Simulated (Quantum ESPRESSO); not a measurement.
The system is HgS.

```
CELL_PARAMETERS angstrom
0.00000 2.79076 2.79076
2.79076 0.00000 2.79076
2.79076 2.79076 0.00000
ATOMIC_POSITIONS crystal
Hg 0.00000 0.00000 0.00000
S 0.50000 0.50000 0.50000
```

Measurements of this composition are mostly on another form, of space group No. 152.

Base run:

* Program: Quantum ESPRESSO 7.5
* Functional: AM05
* Potentials or basis: SG15 PBE 1.2
* Cutoff: 898 eV
* Density cutoff: 3592 eV
* k mesh: 8 × 8 × 8
* Occupations: fermi-dirac, width 0.05 eV
* Spin: no spin polarisation

Its results: band gap on the k mesh none (metal or under the smearing width); pressure -4.2 GPa.

Q: The run is repeated on the same cell with these changes: functional from AM05 to rPW86PBE; dispersion from none to rVV10. What comes out?

A: Band gap on the k mesh none (metal or under the smearing width); pressure 1.2 GPa.

Several settings changed at once, so the effect can't be laid on one alone.

Caveats: the potentials were made for another functional, which shifts forces and pressure; spin-orbit coupling is left out, which moves the levels of the heavy elements; pairwise dispersion overbinds metals, which lowers pressure and volume (some runs).

Of two timed runs behind this (inputs of 2 atoms), the shorter took 79 s of wall time and the longer 82 s, on one thread of Arm Neoverse V1. Among them: AM05 band structure, 79 s. The hosts were shared with other jobs, which can slow a run.
